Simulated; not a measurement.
BaFeO3: the effect of starting spin order

The system is BaFeO3.

```xyz
5
Lattice="4.0200 0.0000 0.0000 0.0000 4.0200 0.0000 0.0000 0.0000 4.0200" Properties=species:S:1:pos:R:3 pbc="T T T"
Ba    0.0000    0.0000    0.0000
Fe    2.0100    2.0100    2.0100
O     2.0100    0.0000    2.0100
O     0.0000    2.0100    2.0100
O     2.0100    2.0100    0.0000
```

Alike in all runs:

| Item | Value |
| --- | --- |
| Program | unnamed code |
| Task | single point |
| Functional | PBEsol |
| Potentials or basis | built-in PAW |
| Cutoff | 420 eV (not typed: the program's choice for these potentials) |
| k mesh | 7 × 7 × 7 |
| Occupations | fermi-dirac, width 0.05 eV |

Question: One run gave: energy over the lowest run 240.1 meV/atom; final net moment 0.00 μB; final largest site moment 0.00 μB. Which starting spin order did it use?
A. random
B. spin off
C. ferromagnetic start, larger moments
D. fm

Answer: B.

```csv
starting spin order,spin,starting moments,energy over the lowest run (meV/atom),final net moment (μB),final largest site moment (μB)
spin off,no spin polarisation,-,240.1,0.00,0.00
fm,"collinear spin, ferromagnetic start","[0.0, 3.0, 0.0, 0.0, 0.0] μB",0.0,3.86,2.99
random,"collinear spin, random start","[0.0, -2.92, 0.0, 0.0, 0.0] μB",0.0,-3.86,2.99
"ferromagnetic start, larger moments","collinear spin, ferromagnetic start","[0.0, 4.5, 0.0, 0.0, 0.0] μB",0.0,3.86,2.99
```

Caveats: a cell with one magnetic atom can't hold antiferromagnetic order, which such compounds often take (some runs).

Time and hardware: 4 timed runs behind this (PBEsol single point; inputs of 5 atoms) took 1.3 to 4.6 s of wall time each, on 2 threads of Arm Neoverse V2. Launch command: `dft run input.yaml --threads 2 --pin off --max-ram 5632MiB --backend cpu --events-out ev --progress --plain --runs-dir out`. The hosts were shared with other jobs. The program was a development build.
